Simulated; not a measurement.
# HgTe, space group F-43m: a point defect in a supercell

With the DFT code, driven from Python.

The script reads `hgte.extxyz`:
```text
2
Lattice="0.0 3.2145 3.2145 3.2145 0.0 3.2145 3.2145 3.2145 0.0" Properties=species:S:1:pos:R:3 pbc="T T T"
Hg    0.00000000    0.00000000    0.00000000
Te    1.60725000    1.60725000    1.60725000
```

Interactive session:
```pycon
>>> import dft as az
>>> import numpy as np
>>> structure = az.Crystal.from_extxyz('hgte.extxyz')
>>> host = structure.supercell(2)
>>> defective = host.substitution('O', at=(0.25, 0.25, 0.25), replaces='Te')
>>> def with_settings(structure):
...     return (
...         structure.calculation()
...         .scf(tolerance=1e-07, max_iterations=150, extra_bands=8)
...         .basis(320)
...         .kpoints(density=1.8)
...         .functional('pbesol')
...         .occupations('gaussian', width=0.05)
...         .band_table()
...     )
...
>>> perfect = with_settings(host).run(threads=1).report
DeckWarning: basis.ecutwfc = 320 eV is below the records' recommended 420 eV, and the density's cutoff is lower with it unless basis.ecutrho_ratio is high enough to keep the records' density cutoff: compare with a run at a higher cutoff
>>> base = (
...     with_settings(defective)
...     .relax(force_tolerance=0.05, max_steps=40)
... )
>>> out = base.run(threads=1)
>>> rep = out.report
>>> rep['n_kpoints'], rep['n_symmetry_ops'], rep['n_pw']
(3, 24, 6855)
>>> [(site.symbol, site.position_frac.round(4).tolist()) for site in out.lattice.sites]
[(<Element.HG: 'Hg'>, [0.0189, 0.0189, 0.0189]), (<Element.O: 'O'>, [0.125, 0.125, 0.125]), (<Element.HG: 'Hg'>, [0.0189, 0.0189, 0.4433]), (<Element.TE: 'Te'>, [0.1212, 0.1212, 0.6288]), (<Element.HG: 'Hg'>, [0.0189, 0.4433, 0.0189]), (<Element.TE: 'Te'>, [0.1212, 0.6288, 0.1212]), (<Element.HG: 'Hg'>, [0.0072, 0.4976, 0.4976]), (<Element.TE: 'Te'>, [0.1212, 0.6288, 0.6288]), (<Element.HG: 'Hg'>, [0.4433, 0.0189, 0.0189]), (<Element.TE: 'Te'>, [0.6288, 0.1212, 0.1212]), (<Element.HG: 'Hg'>, [0.4976, 0.0072, 0.4976]), (<Element.TE: 'Te'>, [0.6288, 0.1212, 0.6288]), (<Element.HG: 'Hg'>, [0.4976, 0.4976, 0.0072]), (<Element.TE: 'Te'>, [0.6288, 0.6288, 0.1212]), (<Element.HG: 'Hg'>, [0.4976, 0.4976, 0.4976]), (<Element.TE: 'Te'>, [0.625, 0.625, 0.625])]
>>> n_host, n_defect = len(perfect['lattice']['sites']), len(rep['lattice']['sites'])
>>> print(f'perfect cell: {n_host} atoms, F = {perfect["free_energy_ev"]:.4f} eV')
perfect cell: 16 atoms, F = -164557.1819 eV
>>> print(f'defect cell:  {n_defect} atoms, F = {rep["free_energy_ev"]:.4f} eV')
defect cell:  16 atoms, F = -158213.2118 eV
>>> # chemical potentials are still to be added to this difference
>>> print(f'difference {rep["free_energy_ev"] - perfect["free_energy_ev"]:.4f} eV (no chemical potentials)')
difference 6343.9701 eV (no chemical potentials)
>>> pull = np.linalg.norm(rep['forces_ev_ang'], axis=1)
>>> for atom in np.argsort(-pull)[:5]:
...     print(f'force on {out.lattice.sites[atom].symbol}{atom}: {pull[atom]:.3f} eV/A')
...
force on Te9: 0.048 eV/A
force on Te11: 0.048 eV/A
force on Te3: 0.048 eV/A
force on Te5: 0.048 eV/A
force on Te13: 0.048 eV/A
>>> start = np.array([site.position for site in defective.resolved().sites])
>>> step = np.array([site.position_frac for site in out.lattice.sites]) - start
>>> moved = np.linalg.norm((step - np.round(step)) @ out.lattice.cell_ang, axis=1)
>>> print('relaxation by atom (A):', ' '.join(f'{site.symbol}:{d:.3f}' for site, d in zip(out.lattice.sites, moved)))
relaxation by atom (A): Hg:0.421 O:0.000 Hg:0.421 Te:0.049 Hg:0.421 Te:0.049 Hg:0.054 Te:0.049 Hg:0.421 Te:0.049 Hg:0.054 Te:0.049 Hg:0.054 Te:0.049 Hg:0.054 Te:0.000
```

Notes:
- These settings explore the input space; cutoff and mesh may be short of convergence.
- The cutoff lies under the one recommended for these potentials.
- The relaxation stopped at 0.048 eV/Å, so the energy gained is a lower bound and displacements are uncertain.
- The gap on the mesh is very small: such values hang on mesh and functional, which can close or open them.
- The difference holds no chemical potentials.
- Spin-orbit coupling, which matters for elements this heavy, is left out.
- The structure is a deposited one; some such entries were measured under pressure or heat, so a shift against it needn't be the functional's error alone.
- Warnings are shown shortened and without file and line.
- The supercell is small, so the defect meets its images and the energies aren't those of an isolated defect; a partly filled defect level may also lower its energy by spin or distortion. For a charged cell the difference holds no correction, alignment or term for the electrons' reservoir.
- Hardware and time: 19 s on 1 thread of AMD EPYC 9R45 96-Core Processor (Zen 5), on a shared host, peak memory 0.83 GiB.
